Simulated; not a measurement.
**Stress against strain in TiPbO3**

```xyz
5
Lattice="3.8992 0.0000 0.0000 0.0000 3.8992 0.0000 0.0000 0.0000 4.1499" Properties=species:S:1:pos:R:3 pbc="T T T"
Ti    1.9496    1.9496    2.2335
Pb    0.0000    0.0000    0.0000
O     1.9496    1.9496    0.4689
O     1.9496    0.0000    2.5522
O     0.0000    1.9496    2.5522
```

Atoms are numbered in the order listed.

The cell comes from COD entry 2107521, which wasn't checked; take it as a given geometry.

Spin–orbit coupling is left out, though it moves levels of the heavy atoms by tenths of an eV or more.

Level of theory: DFT, PBE, all-electron LAPW, scalar-relativistic.

The runs use a Γ-centred 9×9×8 k mesh, Fermi–Dirac smearing of 0.03 eV, basis error target 0.5 meV/atom, no spin polarisation.

The strain is applied along the Cartesian axes of the cell as listed (γ is the engineering shear, twice εxy = εyz = εzx). Fractional coordinates are held (clamped ions).

σ is the change of stress from the unstrained cell, whose pressure is 5.24 GPa (positive in compression); in σ tension is positive, so slopes are stress–strain coefficients at that pressure.

Only quantities that a quadratic follows smoothly over the whole series are listed; rougher ones are left out.

```
      γ  σxy (GPa)  σyz (GPa)
-0.0300      -3.05      -2.61
-0.0200      -2.03      -1.74
 0.0000       0.00       0.00
 0.0100       1.01       0.86
 0.0200       2.01       1.72
 0.0300       3.00       2.57
```

(1) Fit the series and read off the stiffness at zero strain.

(2) One run, at γ = -0.0100, is withheld. Predict its row.

Results:

(1) Least-squares fits y = p0 + p1 x + p2 x² to the rows give σxy (GPa): p1 = 101, p2 = -30; σyz (GPa): p1 = 86.4, p2 = -21.

(2) The fits give -1.01, -0.87; the run gave -1.01, -0.87.

Run times: 7 timed runs behind this (inputs of 5 atoms) took 4.2 to 11 min of wall time each (median 6.1 min), on 2 threads of Arm Neoverse V1 or Intel Xeon 6975P-C (Granite Rapids). Launch command: `dft run input.yaml --threads 2 --pin off --max-ram 8192MiB --backend cpu --events-out ev --progress --plain --runs-dir out`. The hosts were shared with other jobs. The program was a development build.
